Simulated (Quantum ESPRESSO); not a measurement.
# HfB (P1) in Quantum ESPRESSO: further runs, part 2 of 3

Quantum ESPRESSO 7.5. Earlier steps stand in the parts before.

### Step 3. Relaxation of the atoms, PBE+D2

Contents of run.py:

```python
import numpy as np
from ase.calculators.espresso import Espresso, EspressoProfile
from ase.io import read

atoms = read('HfB.cif')

input_data = {
    'control': {'calculation': 'scf', 'prefix': 'pwscf', 'outdir': './tmp', 'tprnfor': True, 'tstress': True, 'disk_io': 'low'},
    'system': {'ecutwfc': 45.0, 'ecutrho': 360.0, 'nbnd': 22, 'input_dft': 'pbe', 'occupations': 'smearing', 'smearing': 'gaussian', 'degauss': 0.01469973, 'vdw_corr': 'grimme-d2'},
    'electrons': {'conv_thr': 1e-06, 'electron_maxstep': 120, 'mixing_beta': 0.1},
}
pseudopotentials = {'Hf': 'hf_pbesol_v1.uspp.F.UPF', 'B': 'b_pbesol_v1.4.uspp.F.UPF'}
profile = EspressoProfile(command='pw.x', pseudo_dir='pseudo')
dft = Espresso(profile=profile, input_data=input_data, pseudopotentials=pseudopotentials, kpts=(4, 4, 2), koffset=(0, 0, 0))
atoms.calc = dft

from ase.optimize import BFGSLineSearch
done = BFGSLineSearch(atoms, trajectory='opt.traj').run(fmax=0.02, steps=30)
print('converged', done)
print(f'energy {atoms.get_potential_energy():.8f} eV')
print('forces (eV/A)')
print(np.round(atoms.get_forces(), 6))
print('stress (eV/A^3, Voigt)')
print(np.round(atoms.get_stress(), 8))
print(f'Fermi level {dft.get_fermi_level():.4f} eV')
```

Contents of HfB.cif:

```cif
data_HfB
_cell_length_a 3.26683333
_cell_length_b 3.26683333
_cell_length_c 5.65832131
_cell_angle_alpha 73.22134512
_cell_angle_beta 73.22134512
_cell_angle_gamma 60.00000000
_space_group_name_H-M_alt 'P1'
_space_group_name_Hall 'P 1'
_space_group_IT_number 1
loop_
_space_group_symop_operation_xyz
'x,y,z'
loop_
_atom_site_label
_atom_site_type_symbol
_atom_site_symmetry_multiplicity
_atom_site_Wyckoff_symbol
_atom_site_fract_x
_atom_site_fract_y
_atom_site_fract_z
_atom_site_occupancy
Hf1 Hf 1 a 0.8538093400 0.6632649900 0.6869591400 1
Hf2 Hf 1 a 0.1461906600 0.3367350100 0.3130408600 1
B1 B 1 a 0.3814757100 0.5393507700 0.4673445000 1
B2 B 1 a 0.1185242900 0.9606492300 0.0326555000 1
```

Potentials or basis: GBRV 1.5 PBEsol.

Started as:

```bash
$ OMP_NUM_THREADS=1 python run.py
```

Standard output:

```text
Step[ FC]          Energy          fmax
BFGSLineSearch:    0[  0]    -4499.874529      19.7701
BFGSLineSearch:    1[  1]    -4505.943018       6.4959
BFGSLineSearch:    2[  2]    -4507.438941       3.9139
BFGSLineSearch:    3[  3]    -4508.314723       1.8709
BFGSLineSearch:    4[  5]    -4508.503333       1.6341
BFGSLineSearch:    5[  6]    -4508.573364       1.0751
BFGSLineSearch:    6[  7]    -4508.626421       0.4393
BFGSLineSearch:    7[  8]    -4508.636885       0.0976
BFGSLineSearch:    8[  9]    -4508.637434       0.0474
BFGSLineSearch:    9[ 10]    -4508.637568       0.0293
BFGSLineSearch:   10[ 11]    -4508.637615       0.0167
converged True
energy -4508.63761469 eV
forces (eV/A)
[[-9.1970e-03  1.7060e-03  3.3620e-03]
 [ 1.3499e-02  6.8560e-03 -6.9650e-03]
 [-4.3350e-03 -3.9760e-03  5.1520e-03]
 [ 3.3000e-05 -4.5860e-03 -1.5490e-03]]
stress (eV/A^3, Voigt)
[-1.5169157e-01 -1.5169157e-01 -2.0015836e-01  9.2000000e-07
  0.0000000e+00  9.2000000e-07]
Fermi level 14.9750 eV
```

espresso.pwi:

```text
&CONTROL
   calculation      = 'scf'
   tstress          = .true.
   tprnfor          = .true.
   outdir           = './tmp'
   prefix           = 'pwscf'
   disk_io          = 'low'
   pseudo_dir       = 'pseudo'
/
&SYSTEM
   nbnd             = 22
   ecutwfc          = 45.0
   ecutrho          = 360.0
   occupations      = 'smearing'
   degauss          = 0.01469973
   smearing         = 'gaussian'
   input_dft        = 'pbe'
   vdw_corr         = 'grimme-d2'
   ntyp             = 2
   nat              = 4
   ibrav            = 0
/
&ELECTRONS
   electron_maxstep = 120
   conv_thr         = 1e-06
   mixing_beta      = 0.1
/
&IONS
/
&CELL
/
&FCP
/
&RISM
/
ATOMIC_SPECIES
Hf 178.49 hf_pbesol_v1.uspp.F.UPF
B 10.81 b_pbesol_v1.4.uspp.F.UPF

K_POINTS automatic
4 4 2  0 0 0

CELL_PARAMETERS angstrom
3.26683333000000 0.00000000000000 0.00000000000000
1.63341666500000 2.82916065370971 0.00000000000000
1.63341666565414 0.94305355161424 5.33471649128154

ATOMIC_POSITIONS angstrom
Hf 4.9009237839 2.8291493557 4.0007045727  
Hf 1.6325600154 0.9426959166 1.3341453371  
B 3.2671551446 1.8862584159 2.6669873174  
B 1.6332777821 2.8293782338 0.0002374830
```

espresso.pwo:

```text
This program is part of the open-source Quantum ESPRESSO suite
     for quantum simulation of materials; please cite
         "P. Giannozzi et al., J. Phys.:Condens. Matter 21 395502 (2009);
         "P. Giannozzi et al., J. Phys.:Condens. Matter 29 465901 (2017);
         "P. Giannozzi et al., J. Chem. Phys. 152 154105 (2020);
     in publications or presentations arising from this work. More details at

Warning: card &CELL ignored
Warning: card &FCP ignored
Warning: card &RISM ignored

     IMPORTANT: XC functional enforced from input :
     Exchange-correlation= PBE
                           (   1   4   3   4   0   0   0)
     Any further DFT definition will be discarded
     Please, verify this is what you really want

     G-vector sticks info
     --------------------
     sticks:   dense  smooth     PW     G-vecs:    dense   smooth      PW
     Sum         955     475    151                38461    13633    2413

     Using Slab Decomposition

     bravais-lattice index     =            0
     lattice parameter (alat)  =       6.1734  a.u.
     unit-cell volume          =     332.7304 (a.u.)^3
     number of atoms/cell      =            4
     number of atomic types    =            2
     number of electrons       =        30.00
     number of Kohn-Sham states=           22
     kinetic-energy cutoff     =      45.0000  Ry
     charge density cutoff     =     360.0000  Ry
     scf convergence threshold =      1.0E-06
     mixing beta               =       0.1000
     number of iterations used =            8  plain     mixing
     Exchange-correlation= PBE
                           (   1   4   3   4   0   0   0)

     celldm(1)=   6.173420  celldm(2)=   0.000000  celldm(3)=   0.000000
     celldm(4)=   0.000000  celldm(5)=   0.000000  celldm(6)=   0.000000

     crystal axes: (cart. coord. in units of alat)
               a(1) = (   1.000000   0.000000   0.000000 )
               a(2) = (   0.500000   0.866025   0.000000 )
               a(3) = (   0.500000   0.288675   1.632993 )

     reciprocal axes: (cart. coord. in units 2 pi/alat)
               b(1) = (  1.000000 -0.577350 -0.204124 )
               b(2) = (  0.000000  1.154701 -0.204124 )
               b(3) = (  0.000000  0.000000  0.612372 )

     PseudoPot. # 1 for Hf read from file:
     hf_pbesol_v1.uspp.F.UPF
     Pseudo is Ultrasoft + core correction, Zval = 12.0
     Generated by new atomic code, or converted to UPF format
     Using radial grid of  921 points,  8 beta functions with:
                l(1) =   0
                l(2) =   0
                l(3) =   0
                l(4) =   1
                l(5) =   1
                l(6) =   2
                l(7) =   2
                l(8) =   3
[... 69 lines left out ...]
        k(   31) = (   0.2500000   0.4330127   0.3061862), wk =   0.0416667
        k(   32) = (  -0.5000000  -0.0000000  -0.3061862), wk =   0.0416667

     Dense  grid:    38461 G-vectors     FFT dimensions: (  40,  40,  72)

     Smooth grid:    13633 G-vectors     FFT dimensions: (  27,  27,  45)

     Initial potential from superposition of free atoms

     starting charge      25.9994, renormalised to      30.0000

     negative rho (up, down):  2.452E-01 0.000E+00
     Starting wfcs are   34 randomized atomic wfcs

     Self-consistent Calculation

     iteration #  1     ecut=    45.00 Ry     beta= 0.10
     Davidson diagonalization with overlap
     ethr =  1.00E-02,  avg # of iterations =  2.3

     negative rho (up, down):  2.407E-01 0.000E+00
[... 103 lines left out ...]
     iteration # 13     ecut=    45.00 Ry     beta= 0.10
     Davidson diagonalization with overlap
     ethr =  1.92E-08,  avg # of iterations =  2.2

     negative rho (up, down):  2.254E-01 0.000E+00

     End of self-consistent calculation

          k = 0.0000 0.0000 0.0000 (  1731 PWs)   bands (ev):

   -44.8076 -44.7620 -14.0167 -13.3782 -13.3782 -13.3002 -13.3002 -13.2844
     5.4377   9.9738  10.9589  13.6247  13.6247  17.1913  17.1913  17.1953
    18.9575  18.9576  18.9669  19.2261  19.2262  21.5435
[... 87 lines left out ...]
   -44.7558 -44.7530 -13.8997 -13.8975 -13.5642 -13.5617 -13.4709 -13.4685
     9.2343   9.2357  12.1299  12.1342  13.8532  13.8554  15.0040  15.0075
    18.3870  18.4024  22.0615  22.0656  22.6445  22.6473

          k =-0.5000 0.2887 0.1021 (  1690 PWs)   bands (ev):

   -44.7558 -44.7530 -13.8997 -13.8975 -13.5643 -13.5616 -13.4709 -13.4685
     9.2343   9.2357  12.1302  12.1339  13.8523  13.8562  15.0057  15.0058
    18.3937  18.3957  22.0629  22.0642  22.6458  22.6461

          k = 0.5000 0.2887-0.2041 (  1708 PWs)   bands (ev):

   -44.7622 -44.7466 -14.0296 -13.9610 -13.5596 -13.5492 -13.3781 -13.3641
     8.2824   9.9661  10.9598  13.6245  13.6291  13.8844  14.0713  17.3639
    17.3698  21.2571  21.5400  21.5469  22.5936  23.4187

          k =-0.5000 0.2887-0.2041 (  1708 PWs)   bands (ev):

   -44.7622 -44.7466 -14.0296 -13.9610 -13.5596 -13.5492 -13.3781 -13.3641
     8.2824   9.9661  10.9598  13.6245  13.6291  13.8844  14.0713  17.3640
    17.3698  21.2571  21.5399  21.5469  22.5935  23.4185

          k = 0.2500-0.1443 0.1021 (  1699 PWs)   bands (ev):
[... 31 lines left out ...]
   -44.7600 -44.7488 -13.8671 -13.8475 -13.6798 -13.5533 -13.5097 -13.4082
     9.1920   9.3145  11.9637  12.7182  13.7564  13.8791  14.4775  14.6658
    19.0886  19.1088  21.4571  21.8538  22.3293  22.7720

          k =-0.7500 0.1443 0.0510 (  1694 PWs)   bands (ev):

   -44.7600 -44.7488 -13.8672 -13.8475 -13.6798 -13.5533 -13.5097 -13.4082
     9.1920   9.3145  11.9637  12.7182  13.7564  13.8791  14.4775  14.6658
    19.0885  19.1089  21.4571  21.8538  22.3293  22.7720

          k = 0.5000-0.5774-0.0510 (  1694 PWs)   bands (ev):
[... 13 lines left out ...]
   -44.7622 -44.7466 -13.8231 -13.7658 -13.7562 -13.5954 -13.5599 -13.3685
     9.1773   9.3625  12.0053  13.6702  13.6727  13.6909  13.8657  14.1294
    19.6687  20.5138  20.5173  21.8471  22.1718  23.0259

          k =-0.5000-0.0000 0.0000 (  1695 PWs)   bands (ev):

   -44.7622 -44.7466 -13.8231 -13.7658 -13.7562 -13.5954 -13.5599 -13.3685
     9.1773   9.3625  12.0053  13.6702  13.6727  13.6909  13.8657  14.1294
    19.6687  20.5138  20.5173  21.8471  22.1718  23.0260

          k = 0.2500 0.4330 0.3062 (  1690 PWs)   bands (ev):
[... 7 lines left out ...]
   -44.7558 -44.7530 -13.8961 -13.8950 -13.5777 -13.5754 -13.4597 -13.4585
     9.2338   9.2351  12.1330  12.1334  13.8504  13.8519  15.0094  15.0100
    18.3913  18.3935  22.0687  22.0692  22.6425  22.6426

     the Fermi energy is    14.9750 ev

!    total energy              =    -331.37878154 Ry
     estimated scf accuracy    <       0.00000014 Ry
     smearing contrib. (-TS)   =      -0.00622838 Ry
     internal energy E=F+TS    =    -331.37255316 Ry

     The total energy is F=E-TS. E is the sum of the following terms:
     one-electron contribution =     -19.88594697 Ry
     hartree contribution      =      25.63922158 Ry
     xc contribution           =    -158.14234441 Ry
     ewald contribution        =    -178.67051675 Ry
     Dispersion Correction     =      -0.31296660 Ry

     convergence has been achieved in  13 iterations

     negative rho (up, down):  2.254E-01 0.000E+00

     Forces acting on atoms (cartesian axes, Ry/au):

     atom    1 type  1   force =    -0.00035771    0.00006635    0.00013075
     atom    2 type  1   force =     0.00052502    0.00026667   -0.00027090
     atom    3 type  2   force =    -0.00016859   -0.00015464    0.00020040
     atom    4 type  2   force =     0.00000128   -0.00017838   -0.00006025

     Total force =     0.000835     Total SCF correction =     0.000031

     Computing stress (Cartesian axis) and pressure

     negative rho (up, down):  2.254E-01 0.000E+00
          total   stress  (Ry/bohr**3)                   (kbar)     P=      268.92
   0.00165213  -0.00000001  -0.00000000          243.04       -0.00       -0.00
  -0.00000001   0.00165213  -0.00000001           -0.00      243.04       -0.00
  -0.00000000  -0.00000001   0.00218000           -0.00       -0.00      320.69

=------------------------------------------------------------------------------=
   JOB DONE.
=------------------------------------------------------------------------------=
```

Wall time 6.4 min (1 thread of Intel Xeon Platinum 8488C (Sapphire Rapids), shared host); peak memory 0.33 GiB.

What came out:

```
Free energy                  : -4508.6380 eV
Energy gained by relaxing    : 2190.8 meV/atom
Ionic steps                  : 11
Pressure after relaxing      : 26.9 GPa
Largest force after relaxing : 0.017 eV/Å
Band gap on the k mesh       : none (metal or under the smearing width)
```

Forces in eV/Å, atoms in the order of the input:
```
Hf  -0.009  0.002  0.003
Hf   0.013  0.007 -0.007
B   -0.004 -0.004  0.005
B    0.000 -0.005 -0.002
```

Stress tensor (GPa, compression positive):
```
24.30  0.00  0.00
 0.00 24.30  0.00
 0.00  0.00 32.07
```

Step by step:
| step | energy change (eV) | largest force (eV/Å) |
| --- | --- | --- |
| 1 | 0.0000 | 19.7701 |
| 2 | -6.0685 | 6.4959 |
| 3 | -7.5644 | 3.9139 |
| 4 | -8.4402 | 1.8709 |
| 5 | -8.6288 | 1.6341 |
| 6 | -8.6988 | 1.0751 |
| 7 | -8.7519 | 0.4393 |
| 8 | -8.7624 | 0.0976 |
| 9 | -8.7629 | 0.0474 |
| 10 | -8.7630 | 0.0293 |
| 11 | -8.7631 | 0.0167 |

Final structure:
```
CELL_PARAMETERS angstrom
3.26683 0.00000 0.00000
1.63342 2.82916 0.00000
1.63342 0.94305 5.33472
ATOMIC_POSITIONS crystal
Hf 0.75023 0.75002 0.74994
Hf 0.24977 0.24984 0.25009
B 0.50009 0.50008 0.49993
B 0.99990 0.00006 0.00004
```

Caveat: the k mesh is coarse (spacing up to 0.59 Å⁻¹), so the values aren't converged; the potentials were made for another functional, which shifts forces and pressure; pairwise dispersion overbinds metals, which lowers pressure and volume.

(Part 2 of 3 ends here.)
